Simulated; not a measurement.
**La3TaO7: the band gap up the ladder of functionals**

An exercise on one series of results from a longer session: the logs are not shown, and one member is left open.

Code: an electronic-structure code. PAW datasets, plane waves. Calculated at 0 K for a non-magnetic cell.

### The cell

The cell was relaxed beforehand with r2SCAN.

It is orthorhombic, Cmmm (No. 65); a = 7.689 Å, b = 11.120 Å, c = 3.956 Å in the conventional setting, 15.38 Å³ an atom. Around La lie 8 O at 2.45–2.75 Å; around La lie 6 O at 2.34–2.47 Å; around Ta lie 6 O at 1.98–2.00 Å; around O lie 2 Ta at 1.98 Å; around O lie 1 Ta at 2.00 Å and 3 La at 2.47–2.75 Å.

As a file:

```
CELL_PARAMETERS angstrom
3.84469 -5.55995 0.00000
3.84469 5.55995 0.00000
0.00000 0.00000 3.95637
ATOMIC_POSITIONS crystal
La 0.00000 0.00000 0.00000
La 0.50000 0.00000 0.50000
La 0.00000 0.50000 0.50000
Ta 0.50000 0.50000 0.00000
O 0.50000 0.50000 0.50000
O 0.43253 0.18644 0.00000
O 0.81356 0.56747 0.00000
O 0.56747 0.81356 0.00000
O 0.18644 0.43253 0.00000
O 0.13014 0.86986 0.50000
O 0.86986 0.13014 0.50000
```

The first run:

File input.yaml:

```yaml
crystal:
  lattice:
    - [3.8446854496, -5.5599539177, 0.0]
    - [3.8446854496, 5.5599539177, 0.0]
    - [0.0, 0.0, 3.9563747704]
  atoms:
    - { symbol: La, position: [0.0, 0.0, 0.0] }
    - { symbol: La, position: [0.5, 0.0, 0.5] }
    - { symbol: La, position: [0.0, 0.5, 0.5] }
    - { symbol: Ta, position: [0.5, 0.5, 0.0] }
    - { symbol: O, position: [0.5, 0.5, 0.5] }
    - { symbol: O, position: [0.4325258995, 0.1864371366, 0.0] }
    - { symbol: O, position: [0.8135628634, 0.5674741005, 0.0] }
    - { symbol: O, position: [0.5674741005, 0.8135628634, 0.0] }
    - { symbol: O, position: [0.1864371366, 0.4325258995, 0.0] }
    - { symbol: O, position: [0.1301381228, 0.8698618772, 0.5] }
    - { symbol: O, position: [0.8698618772, 0.1301381228, 0.5] }
kpoints:
  mp_grid: { grid: [4, 4, 6] }
  band_path:
    path:
      - [[0.0, 0.0, 0.0], [-0.5, 0.5, -2.885295470016e-19], [-0.3695416518544, 0.6304583481456, -2.885295470016e-19]]
      - [[0.3695416518544, 0.3695416518544, 1.271486402462e-34], [0.0, 0.0, 0.0], [-2.442852933264e-35, -2.607185332344e-35, 0.5], [0.3695416518544, 0.3695416518544, 0.5]]
      - [[-0.3695416518544, 0.6304583481456, 0.5], [-0.5, 0.5, 0.5], [-0.5, 0.5, -2.885295470016e-19]]
      - [[0.0, 0.0, 0.0], [-3.031013230177e-17, 0.5, -1.442647735008e-19], [-3.00249389591e-17, 0.5, 0.5], [-2.442852933264e-35, -2.607185332344e-35, 0.5], [-0.5, 0.5, 0.5]]
    npoints: 10
hamiltonian:
  xc: pbe
scf:
  occupations: { method: fermi_dirac, width: 0.02 }
  n_extra_bands: 6
output:
  forces: true
  stress: true
  eigenvalues: true
  write_density: true
  write_potential: true
  elf: true
  volumetric_format: npy
```

Among the steps run: Band structure with PBE; r2SCAN; Single point with HSE06; PBE+SOC; PBE0 at the same geometry.

One table of the session follows, with a row left open; its other results are not shown here.

| level | gap (eV) |
| --- | --- |
| PBE | 3.67 |
| r2SCAN | 4.09 |
| HSE06 | ? |
| PBE+SOC | 3.58 |
| PBE0 | 5.86 |

Q: Estimate the row for HSE06 from the others.

**Answer.** gap (eV): 5.10. In the column «gap (eV)» it lies between r2SCAN (4.09) and PBE0 (5.86).

Meshes: PBE 4×4×6, r2SCAN 4×4×6, HSE06 2×2×4, PBE+SOC 4×4×6, PBE0 2×2×4

Against HSE06, PBE is short by 1.43 eV, at 72 % of it, and r2SCAN 80 %. PBE0 lies 0.76 eV above HSE06, which differs from it by screening the long-range exchange.

Caveats from the session: Warnings in the runs' records: stress scf threshold loose, stress exchange threshold loose.

Run times: 5 timed runs behind this (inputs of 11 atoms) took 7.7 to 45 s of wall time each (median 9 s), on one NVIDIA H100 GPU, with 2 threads of AMD EPYC 7R13 (Zen 3). For example: PBE band structure, 7.7 s; r2SCAN single point, 7.8 s; PBE0 single point, 36 s; HSE06 single point, 45 s. This isn't a like-for-like benchmark. The hosts were shared, and the program was a development build.
